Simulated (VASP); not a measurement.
Wanted: the native input for a VASP 6.6.1 run.

```
Task                   : single point
Functional             : PBEsol
Potentials or basis    : VASP PAW PBE potentials, release 64 (Al, Ga_d, P)
Cutoff                 : 520 eV
k mesh                 : 8 × 8 × 6
Occupations            : gaussian, width 0.05 eV
Spin                   : no spin polarisation
Dipole correction      : no
Further INCAR settings : ALGO = Fast; EDIFF = 1e-06; NBANDS = 21
```

The structure of AlGaP2 lies in POSCAR:

```
AlGaP2
1.0
    4.3003602282      0.0000000000      0.0000000000
    0.0000000000      4.3003602282      0.0000000000
    0.0000000000      0.0000000000      5.4556078100
Al Ga P
1 1 2
Direct
    0.5000000000      0.5000000000      0.5000000000
    0.0000000000      0.0000000000      0.0000000000
    0.0000000000      0.5000000000      0.2503912000
    0.5000000000      0.0000000000      0.7496088000
```

The cell comes from a database or a generator and needn't be the stable form of this composition.

The cell isn't the ideal one: strain +0.1125 x Voigt [1, 1, 0, 0, 0, 0], atoms carried along.

The input as run:

INCAR

```
SYSTEM = AlGaP2
ALGO = Fast ; EDIFF = 1E-6
ENCUT = 520 ; GGA = PS
ISIF = 2 ; ISMEAR = 0
LASPH = .TRUE. ; LCHARG = .TRUE.
LELF = .TRUE. ; LREAL = .FALSE.
LVHAR = .TRUE. ; LWAVE = .FALSE.
NBANDS = 21 ; NELM = 100
PREC = Accurate ; SIGMA = 0.05
```

KPOINTS

```
k-points
0
G
  8 8 6
  0 0 0
```

Potentials or basis: VASP PAW PBE potentials, release 64 (Al, Ga_d, P).

Run with:

```sh
$ cat potpaw_PBE.64/Al/POTCAR potpaw_PBE.64/Ga_d/POTCAR potpaw_PBE.64/P/POTCAR > POTCAR
$ mpirun -np 1 vasp_std > vasp.out
```

Results of the run:

* Pressure: -11.6 GPa
* Largest force: 0.102 eV/Å
* Band gap on the k mesh: 0.35 eV, direct

Caveat: the PAW data sets were made with another functional, which shifts forces and pressure a little.

Wall time 50 s on 1 thread of Intel(R) Xeon(R) 6975P-C (Granite Rapids), on a shared host, peak memory 0.28 GiB.
